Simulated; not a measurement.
Crystal: SnAs.

```
Sn As
1.0
     0.00000    2.84050    2.84050
     2.84050    0.00000    2.84050
     2.84050    2.84050    0.00000
Sn As
1 1
Direct
  0.00000 0.00000 0.00000
  0.50000 0.50000 0.50000
```

| Item | Value |
| --- | --- |
| Program | unnamed code |
| Task | relaxation of cell and atoms |
| Functional | PBE |
| Dispersion | D4 |
| Potentials or basis | built-in PAW |
| Cutoff | 420 eV (not typed: the program's choice for these potentials) |
| k mesh | 8 × 8 × 8 |
| Occupations | fermi-dirac, width 0.05 eV |
| Spin | no spin polarisation |

At the start: volume 22.92 Å³/atom.

Q: How do energy, volume and symmetry change on relaxing?

A: It ends after 5 steps and the volume is 23.48 Å³/atom (+2.4 %); space group Fm-3m (No. 225, to 0.05 Å).

Step by step:
```tsv
step	energy change (eV)	largest force (eV/Å)	volume (Å³)
1	0.0000	0.0000	45.84
2	-0.0005	0.0000	48.01
3	-0.0058	0.0000	46.99
4	-0.0058	0.0000	46.95
5	-0.0061	0.0000	46.95
```

Final structure:
```yaml
crystal:
  lattice:
    - [0.00000, 2.86334, 2.86334]
    - [2.86334, 0.00000, 2.86334]
    - [2.86334, 2.86334, 0.00000]
  atoms:
    - { symbol: Sn, position: [0.00000, 0.00000, 0.00000] }
    - { symbol: As, position: [0.50000, 0.50000, 0.50000] }
```

Caveat: the plane-wave basis is chosen anew once the cell has moved, so the energies of steps on either side of that aren't comparable.

Timing: the PBE+D4 cell relaxation behind this (2 atoms in its input) took 3.2 s of wall time on 2 threads of Arm Neoverse V2, with a peak memory of 0.33 GiB. The command was `dft run input.yaml --threads 2 --pin off --max-ram 5632MiB --backend cpu --events-out ev --progress --plain --runs-dir out`. The host was shared, so the time is rough. The program was a development build.
